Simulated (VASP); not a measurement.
Set up this calculation in VASP 6.6.1, as the native input.

* Task: single point
* Functional: PBEsol
* Potentials or basis: VASP PAW PBE potentials, release 64 (H, Br)
* Cutoff: 520 eV
* k mesh: 6 × 6 × 4
* Occupations: gaussian, width 0.05 eV
* Spin: no spin polarisation
* Dipole correction: no
* Further INCAR settings: ALGO = Normal; EDIFF = 1e-06; NBANDS = 16

The structure of HBr lies in POSCAR:

```
HBr
1.0
    3.2130000000     -2.8560000000      0.0000000000
    3.2130000000      2.8560000000      0.0000000000
    0.0000000000      0.0000000000      5.6140000000
H Br
2 2
Direct
    0.9250000000      0.0750000000      0.8210000000
    0.0750000000      0.9250000000      0.3210000000
    0.7500000000      0.2500000000      0.0000000000
    0.2500000000      0.7500000000      0.5000000000
```

The cell isn't the ideal one: strain +0.050 along x and y, +0.000 along z, atoms carried along.

The input as run:

INCAR

```
SYSTEM = HBr
PREC = Accurate ; ENCUT = 520
EDIFF = 1E-6 ; ISMEAR = 0
SIGMA = 0.05 ; LREAL = .FALSE.
LASPH = .TRUE. ; NELM = 60
ALGO = Normal ; ISIF = 2
LWAVE = .FALSE. ; LCHARG = .TRUE.
GGA = PS ; LELF = .TRUE.
LVHAR = .TRUE. ; NBANDS = 16
```

KPOINTS

```
Automatic mesh
0
G
  6 6 4
  0 0 0
```

Potentials or basis: VASP PAW PBE potentials, release 64 (H, Br).

Launch:

```bash
$ cat potpaw_PBE.64/H/POTCAR potpaw_PBE.64/Br/POTCAR > POTCAR
$ mpirun -np 1 vasp_std > vasp.out
```

Results of the run:

* Pressure: 0.8 GPa
* Largest force: 0.895 eV/Å
* Band gap on the k mesh: 4.57 eV, direct

Caveat: the PAW data sets were made with another functional, which shifts forces and pressure a little.

It took 31 s on 1 thread of Intel(R) Xeon(R) Platinum 8488C (Sapphire Rapids), on a shared host, peak memory 0.22 GiB.
